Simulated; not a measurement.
BaO:

```xyz
2
Lattice="0.0000 2.7500 2.7500 2.7500 0.0000 2.7500 2.7500 2.7500 0.0000" Properties=species:S:1:pos:R:3 pbc="T T T"
Ba    0.0000    0.0000    0.0000
O     2.7500    2.7500    2.7500
```

```yaml
Program: an electronic-structure code
Task: relaxation of cell and atoms
Functional: RPBE
Potentials_or_basis: all-electron LAPW, scalar-relativistic
Basis_error_allowed: 0.001 eV/atom
k_mesh: 8 × 8 × 8
Occupations: fermi-dirac, width 0.05 eV
Spin: no spin polarisation
```

At the start: volume 20.80 Å³/atom.

How do energy, volume and symmetry change on relaxing?

Over 6 steps the energy falls by 26.3 meV/atom and the volume is 22.43 Å³/atom (+7.9 %); space group Fm-3m (No. 225, to 0.05 Å).

Step by step:
```csv
step,energy change (eV),largest force (eV/Å),volume (Å³)
1,0.0000,0.0000,41.59
2,-0.0170,0.0000,47.94
3,-0.0520,0.0000,45.27
4,-0.0526,0.0000,44.82
5,-0.0526,0.0000,44.86
6,-0.0526,0.0000,44.86
```

Final structure:
```
CELL_PARAMETERS angstrom
0.00000 2.82026 2.82026
2.82026 0.00000 2.82026
2.82026 2.82026 0.00000
ATOMIC_POSITIONS crystal
Ba 0.00000 0.00000 0.00000
O 0.50000 0.50000 0.50000
```

Run time: the RPBE cell relaxation behind this (2 atoms in its input) took 21 s on one thread of Arm Neoverse V2, with a peak memory of 0.26 GiB. The command was `dft run input.yaml --threads 1 --pin off --max-ram 3072MiB --backend cpu --events-out ev --progress --plain --runs-dir out`. The host was shared, so the time is rough. The program was a development build.
